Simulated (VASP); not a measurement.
SnAu5:

```
Sn Au
1.0
     2.54600    1.46993    4.77767
    -2.54600    1.46993    4.77767
     0.00000   -2.93987    4.77767
Sn Au
1 5
Direct
  0.00000 0.00000 0.00000
  0.66930 0.66930 0.66930
  0.33070 0.33070 0.33070
  0.50000 0.17365 0.82635
  0.82635 0.50000 0.17365
  0.17365 0.82635 0.50000
```

| Property | Result |
| --- | --- |
| Program | VASP 6.6.1 |
| Task | relaxation of cell and atoms |
| Functional | LDA |
| Potentials or basis | VASP PAW LDA potentials, release 64 (Sn_d, Au) |
| Cutoff | 600 eV |
| k mesh | 9 × 9 × 9 |
| Occupations | methfessel-paxton, width 0.1 eV |
| Spin | no spin polarisation |

At the start: pressure -3.6 GPa; volume 17.88 Å³/atom.

How do energy, volume and symmetry change on relaxing?

Over 12 steps the energy falls by 5.4 meV/atom and the volume is 17.46 Å³/atom (-2.4 %); space group R32 (No. 155, to 0.05 Å).

Step by step:
```
step  energy change (eV)  largest force (eV/Å)  pressure (GPa)  volume (Å³)
   1              0.0000                0.1046           -3.61       107.28
   2              0.0367                0.0898            6.26       101.15
   3             -0.0299                0.0890            0.01       104.75
   4             -0.0299                0.0885            0.10       104.70
   5             -0.0314                0.0571            0.08       104.69
   6             -0.0323                0.0226            0.08       104.69
   7             -0.0323                0.0155            0.08       104.69
   8             -0.0323                0.0128           -0.18       104.84
   9             -0.0323                0.0133           -0.05       104.78
  10             -0.0324                0.0121           -0.04       104.77
  11             -0.0324                0.0111            0.00       104.75
  12             -0.0325                0.0047            0.02       104.74
```

Final structure:
```
CELL_PARAMETERS angstrom
2.51905 1.45437 4.76506
-2.51905 1.45437 4.76506
0.00000 -2.90875 4.76506
ATOMIC_POSITIONS crystal
Sn 0.00000 0.00000 0.00000
Au 0.67046 0.67046 0.67046
Au 0.32954 0.32954 0.32954
Au 0.50000 0.17259 0.82741
Au 0.82741 0.50000 0.17259
Au 0.17259 0.82741 0.50000
```

The LDA cell relaxation behind this (6 atoms in its input) took 17 min on 2 MPI ranks of Intel Xeon Platinum 8488C (Sapphire Rapids). The command was `mpirun -np 2 vasp_std > vasp.out`. The host was shared with other jobs.
